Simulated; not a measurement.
## Ac under changes of volume

One of the cells (38.201 Å³/atom); the others are scaled copies at fixed shape and fractional positions:

```
Ac
1.0
     0.00000    2.67309    2.67309
     2.67309    0.00000    2.67309
     2.67309    2.67309    0.00000
Ac
1
Direct
  0.00000 0.00000 0.00000
```

* Program: an electronic-structure code
* Functional: PBE
* Potentials or basis: all-electron LAPW, scalar-relativistic
* Cutoff: 123 eV (chosen from the basis error)
* Basis error allowed: 0.0005 eV/atom
* k mesh: 9 × 9 × 9
* Occupations: fermi-dirac, width 0.05 eV
* Spin: no spin polarisation

| volume (Å³/atom) | energy over the lowest point (meV/atom) | pressure (GPa) |
| --- | --- | --- |
| 35.953 | 136.96 | 8.0 |
| 36.702 | 101.64 | 7.1 |
| 37.451 | 70.71 | 6.2 |
| 38.201 | 43.77 | 5.5 |
| 38.950 | ? | ? |
| 39.699 | 0.00 | 4.1 |

Problem. What does the run at 38.950 Å³/atom give?

Solution. Energy over the lowest point 20.33 meV/atom; pressure 4.7 GPa.

Worked out: A Birch-Murnaghan fit of order 3 (a polynomial in V^(-2/3)) to the other rows has no minimum within the range. It gives 20.32 meV/atom at 38.950 Å³/atom, against the run's 20.33, and -dE/dV = 4.7 GPa, against 4.7.

Energies are extrapolated to zero smearing.

Time and hardware: 6 timed runs behind this (PBE single point) needed 0.76 to 0.97 s of wall time each (median 0.89 s), on 2 threads of AMD EPYC 9R45 (Zen 5). Launch command: `dft run input.yaml --threads 2 --pin off --max-ram 5120MiB --backend cpu --events-out ev --progress --plain --runs-dir out`. The hosts were shared, so the times are rough. The program was a development build.
